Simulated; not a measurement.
**Stiffness of CuCl from strained cells**

```xyz
2
Lattice="0.0000 2.7101 2.7101 2.7101 0.0000 2.7101 2.7101 2.7101 0.0000" Properties=species:S:1:pos:R:3 pbc="T T T"
Cu    0.0000    0.0000    0.0000
Cl    4.0652    4.0652    4.0652
```

Atoms are numbered in the order listed.

The geometry is COD entry 9013925, unchecked; take it as a test cell.

The calculation used an electronic-structure code, DFT, LDA, all-electron LAPW, scalar-relativistic.

Numerical set-up: a Γ-centred 13×13×13 k mesh, Fermi–Dirac smearing of 0.05 eV, basis error target 0.25 meV/atom, no spin polarisation.

The unstrained cell is at -6.57 GPa. Large strains and very small stresses are left out. Each strain is applied once, with fractional coordinates held (clamped ions), and σ below is the change of stress, positive in tension. One finite strain gives stress–strain coefficients at this pressure with an error of the order of the strain times third-order constants, a few per cent for each per cent of strain.

(1) Estimate the stiffness probed by this change, and the stress that it gives: equal xy, yz and zx engineering shear strains of -1 %.

(2) Estimate the stiffness probed by this change, and the stress that it gives: equal xy, yz and zx engineering shear strains of +1 %.

(3) The two estimates of C44 (clamped ions) differ. Why, and which value is best?

## Answers

(1) σxy = -0.33 GPa and γxy = 2εxy = -0.0100, so C44 (clamped ions) = σxy/γxy = 33 GPa.

(2) σxy = 0.32 GPa and γxy = 2εxy = 0.0100, so C44 (clamped ions) = σxy/γxy = 32 GPa.

(3) Finite strains add third-order terms, which change sign with the strain; interpolating the two linearly to zero strain gives 32 GPa, the better value.

Cost: 3 timed runs behind this (inputs of 2 atoms) took 41 to 97 s of wall time each, on one thread of Arm Neoverse V2. Launch command: `dft run input.yaml --threads 1 --pin off --max-ram 3072MiB --backend cpu --events-out ev --progress --plain --runs-dir out`. The hosts were shared with other jobs. The program was a development build.
